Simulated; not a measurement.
## CsNa2: competing structures

Method: DFT PBE, scalar-relativistic, plane waves, PAW. All cells share a 420 eV cutoff and Γ-centred k meshes spaced at most 0.3 Å⁻¹ (0.19 for metals, 2π included).

These are static lattice energies at zero pressure. The comparison covers the computed candidates alone. For metals, differences of a few meV/atom aren't resolved. No run is spin-polarised.

| # | started from | space group | atoms | V (Å³/atom) | ΔE (meV/atom) | gap on mesh (eV) |
| --- | --- | --- | --- | --- | --- | --- |
| 1 | database cell | P6_3/mmc (No. 194) | 12 | 56.6 | 0 | 0.00 |
| 2 | sites of a reported TbCd2 cell | P6/mmm (No. 191) | 3 | 59.8 | 35 | 0.00 |
| 3 | sites of a reported Th2Ag cell, changed | I4/mcm (No. 140) | 6 | 61.2 | 39 | 0.00 |
| 4 | anatase type, changed | I4_1/amd (No. 141) | 6 | 63.4 | 46 | 0.00 |
| 5 | Ni2In type | P6_3/mmc (No. 194) | 6 | 60.7 | 79 | 0.00 |

The lowest structure: Space group P6_3/mmc (No. 194), hexagonal, a = 7.774 Å, c = 12.965 Å. Cs is coordinated by 12 Na at 4.56–4.64 Å and 4 Cs at 4.77–4.87 Å; Na on Wyckoff site a (2 atoms of the primitive cell) is coordinated by 6 Na at 3.93 Å and 6 Cs at 4.56 Å; Na on Wyckoff site h (6 atoms of the primitive cell) has 6 Na at 3.84–3.94 Å and 6 Cs at 4.59–4.64 Å. Its energy against the elements is 0.00 eV/atom. Energies over the elements count from the lowest elemental structures computed at the same level, with no empirical corrections.

```xyz
12
Lattice="7.7742 0.0000 0.0000 -3.8871 6.7327 0.0000 0.0000 0.0000 12.9652" Properties=species:S:1:pos:R:3 pbc="T T T"
Cs    3.8871    2.2442   12.1574
Cs    0.0000    4.4884    0.8078
Cs    0.0000    4.4884    5.6748
Cs    3.8871    2.2442    7.2904
Na    0.0000    0.0000    0.0000
Na    0.0000    0.0000    6.4826
Na    0.0000    2.2158    9.7239
Na    1.9682    5.6248    9.7239
Na   -1.9682    5.6248    9.7239
Na    3.8871    4.5169    3.2413
Na    1.9189    1.1079    3.2413
Na    5.8553    1.1079    3.2413
```

The second: Space group P6/mmm (No. 191), hexagonal, a = 6.584 Å, c = 4.779 Å. Cs is coordinated by 12 Na at 4.49 Å and 2 Cs at 4.78 Å; Na is coordinated by 3 Na at 3.80 Å, 6 Cs at 4.49 Å and 2 Na at 4.78 Å.

Run times: 9 of the runs behind this took 2.2 s to 4.8 min of wall time each (median 66 s), on one thread of various Arm Neoverse and Intel Xeon processors (where recorded). Launch command of the longest: `dft run input.yaml --threads 1 --pin off --max-ram 2560MiB --backend cpu --events-out ev --progress --plain --runs-dir out`. Some hosts were shared with other jobs. The program was a development build.
